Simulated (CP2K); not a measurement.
Runs of CP2K 2026.2 on Co. Symmetry: P6_3/mmc, No. 194, hexagonal system. Conventional cell: a = 2.472 Å, b = 2.472 Å, c = 4.021 Å, α = 90.00°, β = 90.00°, γ = 120.00°. Co (site symmetry -6m2) is surrounded by 12 Co at 2.47 Å. 

```csv
task,level,cell,smearing,NGRIDS,MULTIPLICITY of the start,ADDED_MOS,pressure (GPa),moment (μB)
single point,PBE,as given,gaussian 0.1 eV,4,5,"[16, 20]",6.5,3.32
single point,PBEsol,as given,gaussian 0.1 eV,5,5,"[16, 20]",-4.0,3.32
single point,PBE,as given,fermi-dirac 0.05 eV,4,9,"[16, 24]",6.5,3.32
single point,PBE,as given,fermi-dirac 0.05 eV,5,5,"[16, 20]",6.5,3.32
single point,PBEsol,as given,gaussian 0.02 eV,4,5,"[16, 20]",(a),3.34
single point,PBE,"atoms moved at random, drawn with an rms of 0.05 Å",fermi-dirac 0.05 eV,4,5,"[16, 20]",6.6,3.32
```

Alike in all rows: potentials or basis POTENTIAL_UZH Co GTH-PBE-q17; TZVP-MOLOPT-PBE-GTH basis; spin collinear, ferromagnetic start; k mesh 12 × 12 × 7.

**Question.** Fill in the values left out.

**Answer.** (a) -3.8.

Caveats: the basis of atomic orbitals isn't converged, which shifts pressures, moduli and gaps; the potentials were made for another functional, which shifts forces and pressure (some runs).

Wall-clock times with 2 atoms in the input: PBE single point (4 runs), 3.4 to 7 min each on 1 to 2 threads; PBEsol single point (2 runs), 4.1 to 4.3 min each on one thread. They ran on Arm Neoverse V1. Launch command of the longest: `OMP_NUM_THREADS=2 cp2k.psmp -i co_scf.inp -o co_scf.out`. The times give a sense of scale, and aren't a controlled comparison. The hosts were shared with other jobs.
